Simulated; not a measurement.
KNbO3:

```
Nb K O
1.0
     4.22133    0.00000    0.00000
     0.00000    4.22133    0.00000
     0.00000    0.00000    4.22133
Nb K O
1 1 3
Direct
  0.50000 0.50000 0.50000
  0.00000 0.00000 0.00000
  0.50000 0.50000 0.00000
  0.50000 0.00000 0.50000
  0.00000 0.50000 0.50000
```

Measurements of this composition are mostly on another form, of space group No. 38.

The cell isn't the ideal one: volume scaled by 1.15.

Below is the output of the program for this cell. Logs are shortened: lines on timing, memory, paths and dates and some standing lists are left out, and cuts for length are marked.

```text
Warning: hamiltonian.xc reads the kinetic-energy density τ on the library's norm-conserving files, and those of Nb, K, O were made for PBE. This build holds files of Nb, K, O that were made for r²SCAN, which a deck under this functional can read where it names no table (hamiltonian.pseudopotentials.accuracy or source), types no xc_functional and has no exact exchange, max_exx_coeff or level of output.embedding that keeps them out. To compare such runs, type hamiltonian.pseudopotentials: {kind: paw, frozen_core: stored} on both or, where PAW refuses one, {kind: nc, accuracy: standard}
Warning: RAYON_NUM_THREADS=2 ignored (pool sized by the plan → 2); use --threads N
Engine: dft, aarch64-unknown-linux-gnu
Pseudopotentials: kind: nc
Pseudopotential: Nb, nc, valence charge 13, recommended cutoff 1115.666836 eV (normal), Nb.nc.paw (PseudoDojo's, or run here from an input of PseudoDojo's; its table is named by hamiltonian.pseudopotentials.accuracy)
Pseudopotential: K, nc, valence charge 9, recommended cutoff 1006.821291 eV (normal), K.nc.paw (PseudoDojo's, or run here from an input of PseudoDojo's; its table is named by hamiltonian.pseudopotentials.accuracy)
Pseudopotential: O, nc, valence charge 6, recommended cutoff 1142.878222 eV (normal), O.nc.paw (PseudoDojo's, or run here from an input of PseudoDojo's; its table is named by hamiltonian.pseudopotentials.accuracy)
Functional definition: r2SCAN
  parameter k0 = 0.174
  parameter k1 = 0.065
  parameter a1 = 4.9479
  exchange = r2scan_x(k0 = k0, k1 = k1, a1 = a1)
  correlation = r2scan_c
Crystal: 5 atoms, lattice volume = 75.223 Å³
Basis set: ecut = 1142.878222 eV, 6619 PW (Γ), exchange–correlation on 192×192×192 points (64 copies of the dense FFT grid, shifted against one another)
Bands: 26, of which v1, the nominal top of the filled ones, is band 20 counted from 1 (19 counted from 0)
Symmetry: 48 space group operations
Space group: Pm-3m (ITA 221), of the structure as read, at distance tolerance 4.2e-5 Å
Magnetic group: BNS 221.92 (UNI 1594), of the structure as read, at distance tolerance 4.2e-5 Å
k-points: 20 of 343
Non-local potential: Nb, projectors of the file, l = 0: 2, l = 1: 2, l = 2: 2
[... 48 lines left out ...]
Fermi energy:    6.903929 eV
Step filling:    the computed levels leave a gap of 1.4934 eV = 14.9 smearing widths at the electron count; against every level under it full and every level over it empty, smearing changes F+E_penalty+E_count by -3.74e-28 meV and its σ→0 estimate by -4.01e-25 meV
--- Per-component energies (eV) ---
  E_band       = -337.317101
  E_kinetic    = 1643.668770
  E_local      = -2961.271819  (includes V_loc(G=0)·N_el)
  E_nonlocal   = 135.950659
  E_hartree    = 845.846463
  E_xc         = -906.175095
  E_vxc        = -907.004093  (∫ρ·V_xc dr)
  E_vtau       = 59.646460  (kinetic-family band-sum trace: ∫τ·v_τ [+ j·A + Jᵃ·Aᵃ] dr)
  E_ewald      = -2665.589439
  E_smearing   = 0.000000  (= −TS)
  E_closure    = 0.000000  (closes the sum)
  Σ components = -3907.570462   (vs F -3907.570462, Δ=0.00e0)
--- Forces (eV/Å), atoms counted from 1 ---
  atom   1  Nb     0.00000000    -0.00000000     0.00000000
  atom   2  K     -0.00000000    -0.00000000    -0.00000000
  atom   3  O      0.00000000     0.00000000     0.00000000
  atom   4  O      0.00000000    -0.00000000     0.00000000
  atom   5  O      0.00000000     0.00000000    -0.00000000
  max |Σ_I F_I| component: 1.41e-28 eV/Å
--- Stress (GPa, compression-positive) ---
      -22.543346       0.000000       0.000000
        0.000000     -22.543346       0.000000
        0.000000       0.000000     -22.543346
  P = ⅓ Tr σ = -22.5433 GPa (-225.433 kbar)
--- E_xc of listed functionals on the converged density (eV per cell; not total energies) ---
  on the closing iteration's output density plus the core of the run's pseudopotentials (for a meta-GGA, its output tau too, plus the cores' where a run under it adds that), as the run's own E_xc is; on PAW an entry holds the one-centre parts besides; self-consistent for r2scan alone
  E_xc = -854.360185  lda
  E_xc = -866.561287  pbe
  E_xc = -856.529979  pbesol
  E_xc = -869.170835  rpbe
  E_xc = -868.443656  revpbe
  E_xc = -862.255960  blyp
--- Band table (eV; the first three rows and the last of 40) ---
  k-point 0 ↑: bands = ["-51.3845", "-26.5486", "-26.5486", "-26.5486", "-22.5408", "-12.0251", "-11.6252", "-11.6252", "-5.2701", "-5.2701", "-5.2701", "3.7957", "3.7957", "3.7957", "5.2680", "5.2680", "5.2680", "5.4563", "5.4563", "5.4563", "7.5778", "7.5778", "7.5778", "10.1284", "10.1284", "12.3316"]
  k-point 1 ↑: bands = ["-51.3843", "-26.5625", "-26.5482", "-26.5482", "-22.5388", "-11.9866", "-11.6231", "-11.5568", "-5.2662", "-5.2662", "-5.2617", "3.3412", "3.7951", "3.7951", "4.9829", "4.9829", "5.0466", "5.2056", "5.3911", "5.3911", "7.5900", "8.0522", "8.0522", "10.1315", "10.8378", "12.7215"]
  k-point 2 ↑: bands = ["-51.3839", "-26.5935", "-26.5474", "-26.5474", "-22.5344", "-11.9470", "-11.6183", "-11.3437", "-5.2575", "-5.2575", "-5.2427", "2.2838", "3.8076", "3.8076", "4.4598", "4.4598", "4.5886", "5.0711", "5.3454", "5.3454", "7.6176", "8.9120", "8.9120", "10.1378", "11.8709", "13.8003"]
  k-point 19 ↓: bands = ["-51.3816", "-26.6135", "-26.6134", "-26.6134", "-22.5190", "-11.1441", "-11.1168", "-11.1168", "-5.3800", "-5.3800", "-5.3630", "1.3749", "1.3749", "1.8721", "2.7332", "2.7847", "2.7847", "6.0445", "6.0445", "6.0844", "10.3887", "10.4112", "10.4112", "14.8353", "14.8353", "15.4323"]
```

**Question.** What input gives this log?

**Answer.** Ladder of functionals with r2SCAN, collinear spin, random start. The files as run (others can give the same):

input.yaml
```yaml
crystal:
  lattice:
    - [4.2213327064, 0.0, 0.0]
    - [0.0, 4.2213327064, 0.0]
    - [0.0, 0.0, 4.2213327064]
  atoms:
    - { symbol: Nb, position: [0.5, 0.5, 0.5], spin: -0.27 }
    - { symbol: K, position: [0.0, 0.0, 0.0] }
    - { symbol: O, position: [0.5, 0.5, 0.0] }
    - { symbol: O, position: [0.5, 0.0, 0.5] }
    - { symbol: O, position: [0.0, 0.5, 0.5] }
hamiltonian:
  xc: r2scan
  pseudopotentials: { kind: nc, accuracy: standard }
magnetization:
  spin_polarized: true
kpoints:
  mp_grid: { grid: [7, 7, 7] }
scf:
  occupations: { method: cold, width: 0.1 }
output:
  forces: true
  stress: true
  eigenvalues: true
  xc_energy_on_converged_density: [lda, pbe, pbesol, rpbe, revpbe, blyp]
```

Potentials or basis: PseudoDojo standard (PBE files).
Run with:
```sh
$ dft run input.yaml --threads 2 --pin off --max-ram 5120MiB --backend cpu --events-out ev --progress --plain --runs-dir out
```

Caveat: the meta-GGA runs on potentials made for a GGA; the magnetic or orbital state may not be the lowest; odd divisions of the mesh miss points on the zone boundary, where band edges often lie, so the gap on the mesh can be too wide; the potentials were made for another functional, which shifts forces and pressure; the starting moments weren't kept.

Timing: the run behind this (5 atoms in its input) took 33 s on 2 threads of Arm Neoverse V1, with a peak memory of 0.9 GiB. The host was shared, so the time is rough. The program was a development build.
